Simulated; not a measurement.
**TaRu: pressure against volume**

TaRu, P4/mmm, a = 3.023 Å, c = 3.387 Å. The structure is a COD entry; whether it is the stable form wasn't checked. The program: PBEsol, PAW, 420 eV, Γ-centred 14×14×12 mesh on 2 atoms, Gaussian smearing 0.10 eV; no spin polarisation. Shape and atoms are relaxed at each volume; pressure is positive in compression.

```tsv
V (Å³/atom)	P (GPa)
13.624	?
14.088	31.70
14.553	19.40
15.017	8.93
15.482	0.01
15.946	-7.58
16.411	-14.06
17.030	-21.22
```

Problem. Take V0 = 15.482 Å³/atom, count pressures from its P0 = 0.01 GPa, fit the third-order Birch–Murnaghan form to the other rows, and predict the missing pressure.

Solution. With the Eulerian strain f = ½[(V0/V)^(2/3) − 1] and y = (P − P0)/[3f(1 + 2f)^(5/2)], the form is the line y = B0 + 1.5 B0 (B0′ − 4) f. Rows (f, y): 0.03246, 278.1; 0.02106, 276.8; 0.01027, 275.2; -0.00975, 272.6; -0.01905, 271.3; -0.03078, 269.5. Means f = 0.0007017, y = 273.92; Σ(Δf)² = 0.003005, ΣΔfΔy = 0.4083; the slope is their ratio. y = 273.8 + 135.9 f GPa, so B0 = 273.8 GPa and B0′ = 4 + 2 × (135.9)/(3 × 273.8) = 4.33. At V = 13.624, f = 0.04448, y = 279.84 and P = 46.22 GPa. The run gave 46.11 GPa, so the fit is 0.11 GPa too high, a small miss on the scale of the series.

Spin–orbit coupling is left out, which can shift energies with elements as heavy as these.

Wall-clock times with 2 atoms in the input, where recorded: PBEsol fixed-volume relaxation (7 runs), 15 to 33 s each; PBEsol cell relaxation, 78 s. They ran on one thread of various Arm Neoverse and Intel Xeon processors. Each time covers all that its run computed. The hosts were shared with other jobs. The program was a development build.
